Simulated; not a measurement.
# PbAu₂, one cell by several methods

```yaml
crystal:
  lattice:
    - [0.00000, 3.96350, 3.96350]
    - [3.96350, 0.00000, 3.96350]
    - [3.96350, 3.96350, 0.00000]
  atoms:
    - { symbol: Pb, position: [0.50000, 0.50000, 0.50000] }
    - { symbol: Pb, position: [0.75000, 0.75000, 0.75000] }
    - { symbol: Au, position: [0.12500, 0.12500, 0.12500] }
    - { symbol: Au, position: [0.62500, 0.12500, 0.12500] }
    - { symbol: Au, position: [0.12500, 0.12500, 0.62500] }
    - { symbol: Au, position: [0.12500, 0.62500, 0.12500] }
```

Atoms are numbered in the order listed.

The conventional cell has a = 7.927 Å, b = 7.927 Å, c = 7.927 Å, α = 90.00°, β = 90.00°, γ = 90.00°. Pb (atom 1) is surrounded by 12 Au at 3.29 Å and 4 Pb at 3.43 Å. Au (atom 3) has 6 Au at 2.80 Å as nearest neighbours.

The cell comes from COD entry 1510457, which wasn't checked; take it as a given geometry. It is an old determination, and later ones may differ.

No spin–orbit coupling, which matters for the heavy atoms here.

Methods: DFT, PBE, PAW with the program's default frozen-core files, scalar-relativistic; DFT, PBE, all-electron PAW with datasets made for the crystal, scalar-relativistic; DFT, PBE, all-electron LAPW, scalar-relativistic.

For PAW: a Γ-centred 7×7×7 k mesh, Fermi–Dirac smearing of 0.05 eV, cutoff 420 eV, no spin polarisation. The crystal-made all-electron datasets (AE datasets) take a cutoff of 260 eV at this cell. LAPW targets a basis error of 1 meV/atom. The runs share mesh, smearing and spin set-up. Plane-wave (PAW) pressures include the program's estimate of the Pulay term.

Stress and pressure are positive in compression.

Spin–orbit coupling is left out, which moves gradients at and beside heavy atoms by some per cent and at worst by a factor of two.

In a metal, gradients converge slowly with the k mesh: the values move by tens of per cent from one mesh to another, at times in sign, so only the comparison on one mesh counts.

Levels count from the Fermi level.

```csv
quantity,PAW,AE datasets,LAPW
pressure (GPa),7.34,7.34,7.34
highest filled level at L (eV),-1.019,-1.020,-1.020
lowest empty level at L (eV),1.361,1.361,1.361
highest filled level at Γ (eV),-1.001,-1.001,-1.001
lowest empty level at Γ (eV),0.404,0.405,0.405
highest filled level at W (eV),-0.204,-0.203,-0.203
lowest empty level at W (eV),0.635,0.635,0.635
field gradient Vzz at Au3 (10²¹ V/m²),?,?,–
```

(1) What belongs in the row "field gradient Vzz at Au3 (10²¹ V/m²)", column "PAW"?

(2) Give the missing entry: row "field gradient Vzz at Au3 (10²¹ V/m²)", column "AE datasets".

## Answers

(1) -21.84.

(2) -22.24.

Time and hardware: 3 timed runs behind this (inputs of 6 atoms) took 21 s to 1.7 min of wall time each, on 2 threads (processor not recorded). The program was a development build.
